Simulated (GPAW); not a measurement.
Runs of GPAW 26.7.0 on Li2S. Symmetry: Fm-3m, No. 225, cubic system. The conventional cell has a = 5.689 Å, b = 5.689 Å, c = 5.689 Å, α = 90.00°, β = 90.00°, γ = 90.00°. S (site symmetry m-3m) has 8 Li at 2.46 Å as nearest neighbours. Around Li (site symmetry -43m) lie 4 S at 2.46 Å. 

```csv
task,level,potentials or basis,cell,band path,band points,gap on the mesh (eV),pressure (GPa)
single point,TB-mBJ,"GPAW PAW data sets for LDA (gpaw-data 1.2.1), pw",as given,-,-,4.77,-
band structure,LDA,"the program's PAW data sets (release 1.2.1) made for this functional, pw",as given,"GXWKGLUWLK,UX",80,3.16,(a)
single point,PBEsol,"PAW data sets generated in the run's folder for this functional, pw",as given,-,-,3.21,-0.6
single point,PBEsol,"PAW data sets generated in the run's folder for this functional, pw","atoms moved at random, drawn with an rms of 0.05 Å",-,-,3.16,-0.4
```

Alike in all rows: no spin polarisation; k mesh 8 × 8 × 8; cutoff (eV) 800; smearing fermi-dirac 0.05 eV.

Fill in the values left out.

(a) -1.9.

Caveats: a model potential gives levels but no total energy (some runs); the PAW data sets were made with another functional, which shifts forces and pressure a little (some runs).

A k mesh can miss the band edges.

Wall-clock times with 3 atoms in the input: LDA band structure, 36 s; PBEsol single point (2 runs), 14 to 99 s each; TB-mBJ single point, 58 s. They ran on one thread of Arm Neoverse V2. Each time covers all that its run computed. The hosts were shared with other jobs.
